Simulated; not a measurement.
# Structures of As2Pt: which is lowest?

Plane-wave DFT with scalar-relativistic PAW potentials, cutoff 420 eV, Γ-centred meshes chosen by cell and gap, Gaussian smearing with energies taken to zero width. Every cell was relaxed (cell and atoms) in a run of its own, within the symmetry of its start. Functional: PBEsol.

Relaxed structures (starts from databases or built by putting these elements on another compound's sites):
A. P-3m1, 3 atoms in the computed cell, a = 3.577 Å, c = 4.887 Å; sites (symmetry × multiplicity) Pt -3m. × 1, As 3m. × 2; start: built
B. I4/mmm, 3 atoms in the computed cell, a = 3.036 Å, c = 11.430 Å; sites (symmetry × multiplicity) As 4mm × 4, Pt 4/mmm × 2; start: built
C. Pa-3, 12 atoms in the computed cell, a = 5.981 Å; sites (symmetry × multiplicity) As .3. × 8, Pt .-3. × 4; start: database

Problem. Rank them by energy. Could pressure change the order?

Solution.
```tsv
structure	group	E − E(lowest) (meV/atom)	V (Å³/atom)	gap on mesh (eV)
C	Pa-3	0.0	17.83	0.27
A	P-3m1	337	18.05	0.00
B	I4/mmm	554	17.56	0.00
```

C is lowest, 337 meV/atom under A. The two lowest differ in volume by under 3 %, too little for a first-order estimate of what pressure does to that pair (other pairs aren't weighed here); with rigid cells even 3 % in favour of the higher one would need about 101 GPa. Other structures may lie lower than all of these, and vibrations aren't counted.

Spin-orbit coupling is left out, which matters for the bands of heavy elements.

Cost: 3 timed runs behind this (PBEsol cell relaxation; inputs of 3 to 12 atoms) took 50 s to 3.8 min of wall time each, on 1 to 4 threads of various AMD EPYC and Intel Xeon processors. Launch command of the longest: `dft run input.yaml --threads 1 --pin off --max-ram 2560MiB --backend cpu --events-out ev --progress --plain --runs-dir out`. The hosts were shared with other jobs. The program was a development build.
